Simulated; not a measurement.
**In₃Sb: a vibration from a frozen displacement**

Computed with DFT PBEsol+D3(BJ), scalar-relativistic, plane waves, PAW. Cutoff 420 eV, Γ-centred 10×10×10 k-points, Gaussian smearing of 0.15 eV. Spin–orbit coupling is left out, which matters for the heavy elements here. No spin polarisation. Energies are free energies at this smearing, counted from the undisturbed cell; pressure is positive in compression.

Zero of the scan (relaxed at this level; it needn't be the usual structure):

```
CELL_PARAMETERS angstrom
4.64024 0.00000 0.00000
0.00000 4.64024 0.00000
0.00000 0.00000 4.64024
ATOMIC_POSITIONS crystal
In 0.50000 0.50000 0.00000
In 0.50000 0.00000 0.50000
In 0.00000 0.50000 0.50000
Sb 0.00000 0.00000 0.00000
```

Every Sb atom is moved by x along the Cartesian unit vector (-0.707, -0.707, 0.000); the cell and all other atoms stay fixed. The cell's volume is 99.91 Å³; the moved atoms weigh 121.760 u together and the others 344.454 u. Some rows repeat others by symmetry and weren't run.

| x (Å) | ΔE (meV/cell) | total force on the moved atoms along the move (eV/Å) | pressure (GPa) |
| --- | --- | --- | --- |
| -0.3000 | 65.16 | 0.5060 | 0.7167 |
| -0.2625 | 47.99 | 0.4120 | 0.5403 |
| -0.2250 | 34.10 | 0.3309 | 0.3888 |
| -0.1500 | 14.43 | 0.1995 | 0.1580 |
| -0.0750 | 3.52 | 0.0945 | 0.0220 |
| 0.0000 | 0.00 | 0.0000 | -0.0224 |
| 0.0750 | 3.52 | -0.0945 | 0.0220 |
| 0.1500 | 14.43 | -0.1995 | 0.1580 |
| 0.2250 | 34.10 | -0.3309 | 0.3888 |
| 0.2625 | 47.99 | -0.4120 | 0.5403 |
| 0.3000 | 65.16 | -0.5060 | 0.7167 |

**Question.** What frequency belongs to this motion?

**Answer.** The force constant is k = −dF/dx = 1.260 eV/Å², from the parabola through x = -0.0750, 0 and 0.0750. In every cell the moved atoms swing against the rest, so the mass is μ = m₁m₂/(m₁ + m₂) = 89.960 u, and ν̃ = 521.5 cm⁻¹ × √(|k|/μ) = 62 cm⁻¹. The pattern needn't be a normal mode: ν̃² is then a weighted mean of the squared nonzero frequencies at the zone centre of this cell, so it lies between the lowest and the highest of them.

**Question.** How far does the harmonic law reach?

**Answer.** At x = -0.300 Å, kx²/2 = 56.68 meV against the computed 65.16 meV (+15.0 %): the well stiffens in this direction at large amplitude.

**Question.** The pressure changes with x². What does that say about the frequency under compression?

**Answer.** With E = k(V)x²/2, k ∝ V^(−2γ) and x scaling with the cell as V^(1/3), P − P0 = −∂E/∂V = (2γ − 2/3) ΔE/V. At x = 0.1500 Å, V(P − P0) = 99.91 × 0.18043 / 160.2 eV = 112.52 meV and ΔE = 14.43 meV, so γ = 1/3 + V(P − P0)/(2ΔE) = 4.23. This is the Grüneisen parameter of the motion under uniform scaling of the cell: shrinking the cell evenly by 1 % in volume raises the frequency by about 4.23 %.

In a metal these slopes depend on the k mesh and the smearing.

Cost: 6 runs of about 3.3 core-minutes in all, on Intel Xeon Platinum 8488C (Sapphire Rapids) (shared hosts).